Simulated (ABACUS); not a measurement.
# As (R-3m) in ABACUS: a series of runs

The runs below take As through equation of state, with PBE.

Everything below comes from runs of ABACUS 3.10.1. Logs are shortened: lines on timing, memory, paths and dates and some standing lists are left out, and cuts for length are marked.

## Step 1: The crystal as given

The structure is trigonal, space group R-3m (No. 166). The conventional cell has a = 3.762 Å, b = 3.762 Å, c = 10.542 Å, α = 90.00°, β = 90.00°, γ = 120.00°. Around As (site symmetry 3m) lie 3 As at 2.51 Å.

## Step 2: Equation of state, PBE, 20.24 Å³/atom (volume scaled by 0.94)

Input file INPUT:

```
INPUT_PARAMETERS
suffix              As
calculation         scf
basis_type          lcao
pseudo_dir          ./
orbital_dir         ./
symmetry            1
dft_functional      pbe
ecutwfc             100
pseudo_rcut         10
nspin               1
nbands              19
ks_solver           genelpa
smearing_method     fd
smearing_sigma      0.00367493
scf_thr             1e-07
scf_nmax            100
mixing_type         broyden
mixing_beta         0.7
cal_force           1
cal_stress          1
out_mul             1
```

Input file STRU:

```
ATOMIC_SPECIES
As 74.9216 As.upf

NUMERICAL_ORBITAL
As_confined-atom_7au_2s2p2d.orb

LATTICE_CONSTANT
1.8897261246

LATTICE_VECTORS
1.8424025153 1.0637115881 3.4423263150
-1.8424025153 1.0637115881 3.4423263150
0.0000000000 -2.1274231763 3.4423263150

ATOMIC_POSITIONS
Direct

As
0.0
2
0.2260000000 0.2260000000 0.2260000000 1 1 1
0.7740000000 0.7740000000 0.7740000000 1 1 1
```

Input file KPT:

```
K_POINTS
0
Gamma
9 9 9 0 0 0
```

Potentials or basis: PseudoDojo NC SR 0.4.1 PBE standard, DZP LCAO (the cutoffs set its grid).

The run is started by

```sh
> OMP_NUM_THREADS=1 mpirun -np 4 abacus > log
```

running log:

```text
ABACUS v3.10.1

               Atomic-orbital Based Ab-initio Computation at UStc

 ------------------------------------------------------------------------------------

 READING GENERAL INFORMATION
                           global_out_dir = OUT.As/
                           global_in_card = INPUT
                               pseudo_dir = ./
                              orbital_dir = ./
                                    DSIZE = 4
                                    GSIZE = 1

 READING UNITCELL INFORMATION
                                    ntype = 1
                  lattice constant (Bohr) = 1.88973
              lattice constant (Angstrom) = 1

 READING ATOM TYPE 1
                               atom label = As
                      L=0, number of zeta = 2
                      L=1, number of zeta = 2
                      L=2, number of zeta = 2
             number of atom for this type = 2

                        TOTAL ATOM NUMBER = 2
DIRECT COORDINATES
    atom                   x                   y                   z     mag                  vx                  vy                  vz
taud_As1            0.2260000000        0.2260000000        0.2260000000  0.0000        0.0000000000        0.0000000000        0.0000000000
taud_As2            0.7740000000        0.7740000000        0.7740000000  0.0000        0.0000000000        0.0000000000        0.0000000000

                          Volume (Bohr^3) = 273.154
                             Volume (A^3) = 40.4773

 Lattice vectors: (Cartesian coordinate: in unit of a_0)
              +1.8424            +1.06371            +3.44233
              -1.8424            +1.06371            +3.44233
                   +0            -2.12742            +3.44233
 Reciprocal vectors: (Cartesian coordinate: in unit of 2 pi/a_0)
            +0.271385           +0.156684          +0.0968337
            -0.271385           +0.156684          +0.0968337
                   +0           -0.313368          +0.0968337
 The esolver type has been set to : ksdft_lcao

                PAO radial cut off (Bohr) = 10

 Read in pseudopotential file is As.upf
                     pseudopotential type = NC
          exchange-correlation functional = PBE
                 nonlocal core correction = 1
                        valence electrons = 15
                                     lmax = 2
                           number of zeta = 3
                     number of projectors = 6
                           L of projector = 0
                           L of projector = 0
                           L of projector = 1
                           L of projector = 1
                           L of projector = 2
                           L of projector = 2
     initial pseudo atomic orbital number = 18

[... 178 lines left out ...]
                  longest orb rcut (Bohr) = 7
   longest nonlocal projector rcut (Bohr) = 1.82
                     search radius (Bohr) = 17.6
              searching radius is (Bohr)) = 17.6
         searching radius unit is (Bohr)) = 1.89
                         PeriodicBoundary = 1
                        Radius(unit:lat0) = 9.34
                                   glayer = [ 5, 5, 5 ]
                             glayer_minus = [ 4, 4, 4 ]

Find the coordinate range of the input atom(unit:lat0).
                                  min_tau = [ -14.7, -17, -39 ]
                                  max_tau = [ 14.7, 17, 49.3 ]
                                BoxNumber = [ 9, 9, 9 ]

 SETUP EXTENDED REAL SPACE GRID FOR GRID INTEGRATION
                          real space grid = [ 50, 50, 50 ]
                 big cell numbers in grid = [ 10, 10, 10 ]
             meshcell numbers in big cell = [ 5, 5, 5 ]
                        extended fft grid = [ 13, 13, 13 ]
                dimension of extened grid = [ 37, 37, 37 ]
                            UnitCellTotal = 125
              Atom number in sub-FFT-grid = 2
    Local orbitals number in sub-FFT-grid = 36
                                ParaV.nnr = 16524
                                 init_chg = atomic

 LCAO ALGORITHM --------------- ION=   1  ELEC=   1--------------------------------

 Density error is 0.0232108757968
----------------------------------------------------------
     Energy           Rydberg                 eV
----------------------------------------------------------
 E_KohnSham     -424.2376425387      -5772.0492446134
 E_Harris       -424.0335987513      -5769.2730864632
 E_Fermi        0.8945883752         12.1714992674
----------------------------------------------------------
[... 69 lines left out ...]
 Density error is 1.98016937206e-08
----------------------------------------------------------
     Energy           Rydberg                 eV
----------------------------------------------------------
 E_KohnSham     -424.2380430376      -5772.0546936802
 E_KS(sigma->0) -424.2379848520      -5772.0539020242
 E_Harris       -424.2380445568      -5772.0547143509
 E_band         -31.7070585610       -431.3966632494
 E_one_elec     -202.1610406724      -2750.5420667540
 E_Hartree      117.3669218860       1596.8588943710
 E_xc           -95.1145654834       -1294.1000533688
 E_Ewald        -244.3292423966      -3324.2698846166
 E_entropy(-TS) -0.0001163712        -0.0015833118
 E_descf        0.0000000000         0.0000000000
 E_exx          0.0000000000         0.0000000000
 E_Fermi        0.9019235329         12.2712992072
----------------------------------------------------------

 charge density convergence is achieved
 final etot is -5772.0546937 eV
 EFERMI = 12.271299207 eV

 STATE ENERGY(eV) AND OCCUPATIONS    NSPIN == 1
 1/85 kpoint (Cartesian) = 0.0000 0.0000 0.0000 (1152 pws)
       1       -24.3610     0.00274348
       2       -24.3610     0.00274348
       3       -24.3075     0.00274348
       4       -24.3075     0.00274348
       5       -24.2485     0.00274348
       6       -24.2152     0.00274348
[... 104 lines left out ...]
       6       -24.2180      0.0164609
[... 11 lines left out ...]
      18        15.6590    6.18220e-32
      19        18.5116    1.03329e-56

[... levels at 79 further k points ...]

 correction force for each atom along direction 1 is 1.34823e-14
 correction force for each atom along direction 2 is -3.67553e-14
 correction force for each atom along direction 3 is 4.19248e-14
------------------------------------------------------------------------------------------
 TOTAL-FORCE (eV/Angstrom)
------------------------------------------------------------------------------------------
                       As1         0.0000000000         0.0000000000         1.1702530112
                       As2         0.0000000000         0.0000000000        -1.1702530112
------------------------------------------------------------------------------------------

----------------------------------------------------------------
 TOTAL-STRESS (KBAR)
----------------------------------------------------------------
       124.5825428218         0.0000000000         0.0000000000
        -0.0000000000       124.5825428290         0.0000000012
        -0.0000000000         0.0000000012        84.5345055949
----------------------------------------------------------------
 TOTAL-PRESSURE: 111.233197 KBAR

 --------------------------------------------
 !FINAL_ETOT_IS -5772.0546936801547417 eV
 --------------------------------------------
```

stdout:

```text
ABACUS v3.10.1

               Atomic-orbital Based Ab-initio Computation at UStc

%%%%%%%%%%%%%%%%%%%%%%%%%%%%%%%%%%%%%%%%%%%%%%%%%%%%%%%%%%%%%%%%%%%%%%%%%%%%%%%%%%%%%%%%%%%%%%%%%%%%%%%%%
 Warning: the number of valence electrons in pseudopotential > 5 for As: [Ar] 3d10 4s2 4p3
[... 33 lines left out ...]
 TOTAL-STRESS (KBAR)
----------------------------------------------------------------
       124.5825428218         0.0000000000         0.0000000000
        -0.0000000000       124.5825428290         0.0000000012
        -0.0000000000         0.0000000012        84.5345055949
----------------------------------------------------------------
 TOTAL-PRESSURE: 111.233197 KBAR
```

Wall time 6.5 s (4 MPI ranks of Intel Xeon at 2.80GHz (Skylake/Cascade Lake), shared host); peak memory 0.4 GiB.

Results:

```
Free energy            : -5772.0547 eV
Pressure               : 11.1 GPa
Largest force          : 1.170 eV/Å
Band gap on the k mesh : none (metal or under the smearing width)
```

Caveat: the atomic orbitals were generated for these runs and aren't a published set; the basis of atomic orbitals isn't converged, which shifts pressures, moduli and gaps; forces of over 1 eV/Å show positions far from the minimum, so gaps and moduli don't describe the material at rest.

## Step 3: Equation of state, PBE, 20.67 Å³/atom (volume scaled by 0.96)

INPUT is that of step 2.

Changes to STRU since step 2:

```diff
@@ -10,5 +10,5 @@
 LATTICE_VECTORS
-1.8424025153 1.0637115881 3.4423263150
--1.8424025153 1.0637115881 3.4423263150
-0.0000000000 -2.1274231763 3.4423263150
+1.8553776084 1.0712027616 3.4665688483
+-1.8553776084 1.0712027616 3.4665688483
+0.0000000000 -2.1424055233 3.4665688483
```

KPT is that of step 2.

Potentials or basis: PseudoDojo NC SR 0.4.1 PBE standard, DZP LCAO (the cutoffs set its grid).

The run is started by

```sh
> OMP_NUM_THREADS=1 mpirun -np 4 abacus > log
```

Wall time 6.5 s (4 MPI ranks of Intel Xeon at 2.80GHz (Skylake/Cascade Lake), shared host); peak memory 0.4 GiB.

The run converged. Its results:

* Free energy: -5772.1082 eV
* Pressure: 8.8 GPa
* Largest force: 0.992 eV/Å
* Band gap on the k mesh: none (metal or under the smearing width)

Caveat: the atomic orbitals were generated for these runs and aren't a published set; the basis of atomic orbitals isn't converged, which shifts pressures, moduli and gaps.

## Step 4: Equation of state, PBE, 21.10 Å³/atom (volume scaled by 0.98)

INPUT is that of step 3.

Changes to STRU since step 3:

```diff
@@ -10,5 +10,5 @@
 LATTICE_VECTORS
-1.8553776084 1.0712027616 3.4665688483
--1.8553776084 1.0712027616 3.4665688483
-0.0000000000 -2.1424055233 3.4665688483
+1.8681737204 1.0785906003 3.4904769752
+-1.8681737204 1.0785906003 3.4904769752
+0.0000000000 -2.1571812007 3.4904769752
```

KPT is that of step 3.

The run is started by

```sh
> OMP_NUM_THREADS=1 mpirun -np 4 abacus > log
```

It took 6.6 s on 4 MPI ranks of Intel Xeon at 2.80GHz (Skylake/Cascade Lake), shared host; peak memory 0.4 GiB.

It converged, with:

* Free energy: -5772.1501 eV
* Pressure: 6.8 GPa
* Largest force: 0.827 eV/Å
* Band gap on the k mesh: none (metal or under the smearing width)

Caveat: the atomic orbitals were generated for these runs and aren't a published set; the basis of atomic orbitals isn't converged, which shifts pressures, moduli and gaps.

## Step 5: Equation of state, PBE, 21.53 Å³/atom

INPUT is that of step 4.

Changes to STRU since step 4:

```diff
@@ -10,5 +10,5 @@
 LATTICE_VECTORS
-1.8681737204 1.0785906003 3.4904769752
--1.8681737204 1.0785906003 3.4904769752
-0.0000000000 -2.1571812007 3.4904769752
+1.8807968987 1.0858785957 3.5140619945
+-1.8807968987 1.0858785957 3.5140619945
+0.0000000000 -2.1717571915 3.5140619945
```

KPT is that of step 4.

The run is started by

```sh
> OMP_NUM_THREADS=1 mpirun -np 4 abacus > log
```

Wall time 6.3 s (4 MPI ranks of Intel Xeon at 2.80GHz (Skylake/Cascade Lake), shared host); peak memory 0.4 GiB.

The run converged. Its results:

```
Free energy            : -5772.1814 eV
Pressure               : 4.9 GPa
Largest force          : 0.672 eV/Å
Band gap on the k mesh : none (metal or under the smearing width)
```

Caveat: the atomic orbitals were generated for these runs and aren't a published set; the basis of atomic orbitals isn't converged, which shifts pressures, moduli and gaps.

## Step 6: Equation of state, PBE, 21.96 Å³/atom (volume scaled by 1.02)

INPUT is that of step 5.

Changes to STRU since step 5:

```diff
@@ -10,5 +10,5 @@
 LATTICE_VECTORS
-1.8807968987 1.0858785957 3.5140619945
--1.8807968987 1.0858785957 3.5140619945
-0.0000000000 -2.1717571915 3.5140619945
+1.8932528703 1.0930700543 3.5373346065
+-1.8932528703 1.0930700543 3.5373346065
+0.0000000000 -2.1861401086 3.5373346065
```

KPT is that of step 5.

Potentials or basis: PseudoDojo NC SR 0.4.1 PBE standard, DZP LCAO (the cutoffs set its grid).

The run is started by

```sh
> OMP_NUM_THREADS=1 mpirun -np 4 abacus > log
```

Run time: 8.1 s. Hardware: 4 MPI ranks of Intel Xeon at 2.80GHz (Skylake/Cascade Lake), shared host; peak memory 0.4 GiB.

The run converged. Its results:

| Item | Value |
| --- | --- |
| Free energy | -5772.2031 eV |
| Pressure | 3.2 GPa |
| Largest force | 0.527 eV/Å |
| Band gap on the k mesh | none (metal or under the smearing width) |

Caveat: the atomic orbitals were generated for these runs and aren't a published set; the basis of atomic orbitals isn't converged, which shifts pressures, moduli and gaps.

## Step 7: Equation of state, PBE, 22.39 Å³/atom (volume scaled by 1.04)

INPUT is that of step 6.

Changes to STRU since step 6:

```diff
@@ -10,5 +10,5 @@
 LATTICE_VECTORS
-1.8932528703 1.0930700543 3.5373346065
--1.8932528703 1.0930700543 3.5373346065
-0.0000000000 -2.1861401086 3.5373346065
+1.9055470646 1.1001681106 3.5603049553
+-1.9055470646 1.1001681106 3.5603049553
+0.0000000000 -2.2003362214 3.5603049553
```

KPT is that of step 6.

The run is started by

```sh
> OMP_NUM_THREADS=1 mpirun -np 4 abacus > log
```

Run time: 7.7 s. Hardware: 4 MPI ranks of Intel Xeon at 2.80GHz (Skylake/Cascade Lake), shared host; peak memory 0.4 GiB.

The run converged. Its results:

```
Free energy            : -5772.2161 eV
Pressure               : 1.7 GPa
Largest force          : 0.391 eV/Å
Band gap on the k mesh : none (metal or under the smearing width)
```

Caveat: the atomic orbitals were generated for these runs and aren't a published set; the basis of atomic orbitals isn't converged, which shifts pressures, moduli and gaps.

## Step 8: Equation of state, PBE, 22.82 Å³/atom (volume scaled by 1.06)

INPUT is that of step 7.

Changes to STRU since step 7:

```diff
@@ -10,5 +10,5 @@
 LATTICE_VECTORS
-1.9055470646 1.1001681106 3.5603049553
--1.9055470646 1.1001681106 3.5603049553
-0.0000000000 -2.2003362214 3.5603049553
+1.9176846343 1.1071757398 3.5829826684
+-1.9176846343 1.1071757398 3.5829826684
+0.0000000000 -2.2143514796 3.5829826684
```

KPT is that of step 7.

The run is started by

```sh
> OMP_NUM_THREADS=1 mpirun -np 4 abacus > log
```

It took 8.4 s on 4 MPI ranks of Intel Xeon at 2.80GHz (Skylake/Cascade Lake), shared host; peak memory 0.4 GiB.

Results (log left out):

```
Free energy            : -5772.2215 eV
Pressure               : 0.3 GPa
Largest force          : 0.264 eV/Å
Band gap on the k mesh : none (metal or under the smearing width)
```

Caveat: the atomic orbitals were generated for these runs and aren't a published set; the basis of atomic orbitals isn't converged, which shifts pressures, moduli and gaps.

## Step 9: Equation of state, PBE

Potentials or basis: PseudoDojo NC SR 0.4.1 PBE standard, DZP LCAO (the cutoffs set its grid).

This step only gathers the single runs of the series.

What came out:

```
Equilibrium volume                        : 22.92 Å³/atom (rough: see the caveat)
Bulk modulus at fixed shape and positions : 69 GPa (rough)
```

Energy against volume, from the lowest point:
```csv
volume (Å³/atom),energy (meV/atom)
20.239,83.38
20.669,56.63
21.100,35.69
21.530,20.02
21.961,9.16
22.392,2.67
22.822,0.00
```

Caveat: the atomic orbitals were generated for these runs and aren't a published set; the minimum lies near or beyond the end of the volumes run; the cell was scaled at fixed shape and fractional positions, which overstates the stiffness of a crystal with free parameters, most of all of layers and chains; the basis of atomic orbitals isn't converged, which shifts pressures, moduli and gaps.
